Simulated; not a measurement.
A plane-wave DFT run (scalar-relativistic PAW potentials unless the input names others): input and command.

```yaml
crystal:
  lattice:
    - [6.23235356, -5.01616565, 0.0]
    - [6.23235356, 5.01616565, 0.0]
    - [0.0, 0.0, 9.81914825]
  atoms:
    - { symbol: H, position: [0.9603556545, 0.0396443455, 0.8074518385] }
    - { symbol: H, position: [0.0396443455, 0.9603556545, 0.3074518385] }
    - { symbol: Br, position: [0.7630333437, 0.2369666563, 0.0135481615] }
    - { symbol: Br, position: [0.2369666563, 0.7630333437, 0.5135481615] }
basis:
  ecutwfc: 420
kpoints:
  mp_grid: { grid: [6, 6, 4] }
hamiltonian:
  xc: pbesol
scf:
  occupations: { method: gaussian, width: 0.02 }
  max_iter: 50
output:
  forces: true
  eigenvalues: true
  stress: true
```

```bash
dft run input.yaml --threads 2 --pin off --max-ram 5120MiB --backend cpu --events-out ev --progress --plain --runs-dir out
```

Abridged log:
```
Basis set: ecut = 420 eV, 12025 PW (Γ), exchange–correlation on 108×108×144 points (8 copies of the dense FFT grid, shifted against one another)
Bands: 12, of which v1, the nominal top of the filled ones, is band 8 counted from 1 (7 counted from 0)
Symmetry: 4 space group operations
k-points: 39 of 144 (time reversal used)
SCF iter   1: F=—  HF=-5496.945396 eV  |F-HF|=—  |Δ(HF+E_count)|=         —  Δρ=1.11e-2  dr2=1.77e0  ethr=1.77e-3  ⟨swp⟩=7.5  Hψ=3227  notcnv=0
SCF iter   2: F=—  HF=-5497.506215 eV  |F-HF|=—  |Δ(HF+E_count)|=   5.61e-1  Δρ=2.49e-2  dr2=8.73e0  ethr=1.77e-3  ⟨swp⟩=2.0  Hψ=1171  notcnv=0  recentre
SCF iter   3: F=—  HF=-5496.760095 eV  |F-HF|=—  |Δ(HF+E_count)|=   7.46e-1  Δρ=4.17e-3  dr2=1.70e-1  ethr=1.77e-3  ⟨swp⟩=2.0  Hψ=1169  notcnv=0
SCF iter   4: F=—  HF=-5496.734653 eV  |F-HF|=—  |Δ(HF+E_count)|=   2.54e-2  Δρ=1.68e-3  dr2=2.73e-2  ethr=1.06e-3  ⟨swp⟩=2.0  Hψ=624  notcnv=0
SCF iter   5: F=—  HF=-5496.734098 eV  |F-HF|=—  |Δ(HF+E_count)|=   5.55e-4  Δρ=1.15e-3  dr2=1.02e-2  ethr=1.71e-4  ⟨swp⟩=3.0  Hψ=935  notcnv=0
SCF iter   6: F=—  HF=-5496.732722 eV  |F-HF|=—  |Δ(HF+E_count)|=   1.38e-3  Δρ=1.64e-4  dr2=1.70e-4  ethr=6.35e-5  ⟨swp⟩=2.0  Hψ=547  notcnv=0
SCF iter   7: F=—  HF=-5496.732716 eV  |F-HF|=—  |Δ(HF+E_count)|=   6.13e-6  Δρ=5.74e-5  dr2=1.75e-5  ethr=1.06e-6  ⟨swp⟩=2.0  Hψ=913  notcnv=0
SCF iter   8: F=—  HF=-5496.732776 eV  |F-HF|=—  |Δ(HF+E_count)|=   5.98e-5  Δρ=3.78e-5  dr2=7.29e-6  ethr=1.09e-7  ⟨swp⟩=2.0  Hψ=919  notcnv=0
SCF iter   9: F=—  HF=-5496.732774 eV  |F-HF|=—  |Δ(HF+E_count)|=   1.59e-6  Δρ=1.11e-5  dr2=9.58e-7  ethr=4.56e-8  ⟨swp⟩=1.0  Hψ=468  notcnv=0
SCF iter  10: F=-5496.732774 eV  HF=-5496.732774 eV  |F-HF|=3.85e-9  |Δ(HF+E_count)|=   1.22e-7  Δρ=1.52e-6  dr2=1.23e-8  ethr=6.25e-10  ⟨swp⟩=4.5  Hψ=2126  notcnv=0
SCF 1 converged in 10 iterations: F = -5496.732774 eV  dr2 = 1.23e-8
SCF converged after 10 iterations
Free energy (F): -5496.732774 eV
Harris-Foulkes:  -5496.732774 eV  (|F-HF|=3.85e-9)
Internal energy: -5496.732774 eV  (E = F + TS)
E sigma→0 (E₀):  -5496.732774 eV
Fermi energy:    -6.032776 eV
--- Forces (eV/Å), atoms counted from 1 ---
  atom   1  H      0.00000000     1.13791323     1.16192662
  atom   2  H      0.00000000    -1.13791323     1.16192662
  atom   3  Br     0.00000000    -1.36270918    -1.16192340
  atom   4  Br     0.00000000     1.36270918    -1.16192340
--- Stress (GPa, compression-positive) ---
       -0.005637       0.000000       0.000000
        0.000000      -1.459351       0.000000
        0.000000       0.000000      -1.531895
  P = ⅓ Tr σ = -0.9990 GPa (-9.990 kbar)
```

Q: The run was meant for a cell not far from equilibrium. Find the fault.

A: The fault is a lattice typed in bohr (lattice vectors times 1.890). Setting it back cures it. The run converged all the same, with an energy at zero smearing 2.1 eV/atom above the reference's, pressure -1.00 GPa, largest force 1.791 eV/Å, gap on the mesh 0.46 eV, so convergence alone doesn't show that an input is right. A reference run of the cell with lattice vectors 3.2980 -2.6544 0.0000; 3.2980 2.6544 0.0000; 0.0000 0.0000 5.1961 Å and the atoms in their places converged, and the end of its own relaxation has pressure 0.01 GPa, largest force 0.003 eV/Å, gap on the mesh 4.78 eV.

It took 4.3 s on 2 threads of AMD EPYC 9R45 96-Core Processor (Zen 5), on a shared host, peak memory 0.8 GiB.